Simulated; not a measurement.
Rough cost of magnetic runs on MnPt (P4/mmm), 1 thread of Arm Neoverse V1, on a shared host.

```yaml
crystal:
  lattice:
    - [2.83000, 0.00000, 0.00000]
    - [0.00000, 2.83000, 0.00000]
    - [0.00000, 0.00000, 3.66000]
  atoms:
    - { symbol: Mn, position: [0.00000, 0.00000, 0.00000] }
    - { symbol: Pt, position: [0.50000, 0.50000, 0.50000] }
```

```
                                 run  functional, mesh  k points solved  bands  iterations  wall time (s)  peak memory (GiB)
   PAW: total moment held at 2.12 μB      PBE, 12×12×9              140     22          14             16                0.4
   PAW: total moment held at 5.08 μB      PBE, 12×12×9              140     24          10             11               0.41
   PAW: field of 3000 T on the spins      PBE, 12×12×9              140     23          14             14               0.41
           PAW: no spin polarisation      PBE, 12×12×9              140     21           7            6.8               0.36
  LAPW: total moment held at 2.12 μB      PBE, 12×12×9              140     36          15            110               0.86
AE-PAW: total moment held at 2.96 μB      PBE, 12×12×9              140     22          14             42               0.93
  LAPW: field of 1000 T on the spins      PBE, 12×12×9              140     37          16            120               0.91
   PAW: total moment held at 5.72 μB      PBE, 12×12×9              140     24          10             20               0.42
   LAPW: total moment held at 3.6 μB      PBE, 12×12×9              140     37          14            110               0.87
```

Roughly how much dearer is an iteration by LAPW than by PAW among the runs with the first row's mesh and spin treatment (collinear)?

About 6 times (medians of wall time over iterations; times from a shared host are rough).
